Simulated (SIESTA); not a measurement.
Runs of SIESTA 5.4.2 on Mo2C. Symmetry: P-3m1, No. 164, trigonal system. The conventional cell has a = 3.056 Å, b = 3.056 Å, c = 4.639 Å, α = 90.00°, β = 90.00°, γ = 120.00°. Around Mo (site symmetry 3m) lie 3 C at 2.11 Å. C (site symmetry -3m) is surrounded by 6 Mo at 2.11 Å. The cell comes from a database or a generator and needn't be the stable form of this composition.

```tsv
level	U	gap on the mesh (eV)	pressure (GPa)	largest force (eV/Å)
PBEsol+U	Mo d U = 2 eV	none	-4.0	0.20
PBEsol	-	none	-1.9	0.22
PBEsol+U	Mo d U = 6 eV	none	(a)	0.38
PBEsol+U	Mo d U = 4 eV	none	(c)	(b)
```

Alike in all rows: task density of states; potentials or basis PseudoDojo 0.4 standard (PBEsol files), DZP (energy shift 0.003 Ry; two zetas on semicore shells); no spin polarisation; cell as given; k mesh 8 × 8 × 4; smearing fermi-dirac 0.05 eV; grid cutoff 800 Ry; energy shift 0.003 Ry.

Task: Estimate the missing entries.

Result: (a) -5.8; (b) 0.19; (c) -5.9.

Caveats: the basis of atomic orbitals isn't converged, which shifts pressures, moduli and gaps; U without spin polarisation on a metal has little footing (some runs); the U is typed as a test and isn't derived for this compound (some runs).

A k mesh can miss the band edges, and the runs leave out spin-orbit coupling on Mo.

A gap of «none» marks a metal or a gap under the smearing width.

Run times: 4 timed runs behind this (inputs of 3 atoms) took 3.7 to 26 min of wall time each, on one thread of Arm Neoverse N1. Launch command of the longest: `siesta < Mo2C.fdf > Mo2C.out 2>&1`. The hosts were shared, so the times are rough.
